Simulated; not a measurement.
## P$_{2}$W: the relaxed cell by functional

The starting cell is an entry of the Crystallography Open Database (1983):

```
P W
1.0
     1.58245   -5.57995    0.00000
     1.58245    5.57995    0.00000
     0.00000    0.00000    4.97320
P W
4 2
Direct
  0.57010 0.42990 0.11670
  0.42990 0.57010 0.61670
  0.70200 0.29800 0.80030
  0.29800 0.70200 0.30030
  0.90686 0.09314 0.00000
  0.09314 0.90686 0.50000
```

Atoms and cell were relaxed at zero pressure with plane-wave PAW DFT (one set of PAW datasets, made under PBE, for all functionals; 420 eV, r2SCAN 500 eV; 7×7×5 Γ-centred mesh, fermi-dirac occupations of width 0.100 eV; no spin polarisation, no spin-orbit coupling, no dispersion correction), keeping the symmetry (Cmc2_1, No. 36).

Question: What cells and energies do LDA, PBEsol, PBE, r2SCAN give?

Answer: The relaxed conventional cells:

```
functional  a (Å)   b (Å)  c (Å)  volume (Å³/atom)  formation energy (eV/atom)
       LDA  3.136  11.079  4.930             14.28                      -0.509
    PBEsol  3.153  11.133  4.952             14.48                      -0.488
       PBE  3.190  11.213  5.002             14.91                      -0.404
    r2SCAN  3.186  11.170  4.989             14.80                      -0.403
 the entry  3.165  11.160  4.973             14.64                           –
```

LDA gives the smallest volume and PBE the largest, 4.5 % more, the usual order, since LDA overbinds and PBE's gradient terms loosen the lattice. Against the entry's volume: LDA -2.5 %, PBEsol -1.1 %, PBE +1.9 %, r2SCAN +1.1 %; PBEsol and r2SCAN come about as near. The formation energies span 0.11 eV an atom, lowest under LDA.

Caveats: each relaxation keeps the start's symmetry, so a distorted cell may lie lower; computed cells are at 0 K with fixed nuclei, while the entry holds thermal expansion, often some tenths of a per cent in volume and more in soft crystals; no spin-orbit coupling, which moves formation energies of heavy elements; formation energies are at zero smearing against the elements' usual phases under the same functional, gases as free molecules, uncorrected.

Time and hardware: 5 timed runs behind this (inputs of 6 atoms) took 19 to 51 s of wall time each (median 22 s), on 2 threads of Intel Xeon 6975P-C (Granite Rapids). Launch command: `dft run input.yaml --threads 2 --pin off --max-ram 5632MiB --backend cpu --events-out ev --progress --plain --runs-dir out`. The hosts were shared, and the program was a development build.
